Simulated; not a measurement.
**TaF3: strain energy, fitted**

TaF3, Pm-3m, a = 4.076 Å. The structure is a COD entry; whether it is the stable form wasn't checked. The program: PBEsol, PAW, 420 eV, Γ-centred 14×14×14 mesh on 4 atoms, Gaussian smearing 0.10 eV; no spin polarisation. Series: biaxial strain in the a-b plane, c and atoms relaxed; x is the strain in per cent. y is the free energy over the unstrained cell, V0 = 16.923 Å³/atom.

```tsv
x (%)	y (meV/atom)
-6.0	148.87
-4.0	61.52
-2.0	14.32
0.0	0.00
2.0	12.37
4.0	?
6.0	96.73
```

Problem. Fit y = c2 x² + c3 x³ to the other rows, turn c2 into a modulus, and predict the missing energy.

Solution. Least squares on the rows shown. y = 3.4061 x² − 0.12024 x³. In eV per unit strain² c2 is 34.06; M is the biaxial modulus (E = M V0 ε²): 34.06 × 160.2 / (16.923) = 322 GPa. At x = 4.0 the fit asked for gives 46.80 meV/atom. The run gave 46.12 meV/atom, so the fit is 0.68 meV/atom too high, within twice the rms miss on the fitted rows (0.37 meV/atom).

Spin–orbit coupling is left out, which can shift energies with elements as heavy as these.

Wall-clock times with 4 atoms in the input, where recorded: PBEsol single point, 9.4 s on one thread of Arm Neoverse V1; PBEsol cell relaxation (6 runs), 86 s to 2.3 min each on one thread of Intel Xeon Platinum 8488C (Sapphire Rapids). This isn't a like-for-like benchmark. The hosts were shared, so the times are rough. The program was a development build.
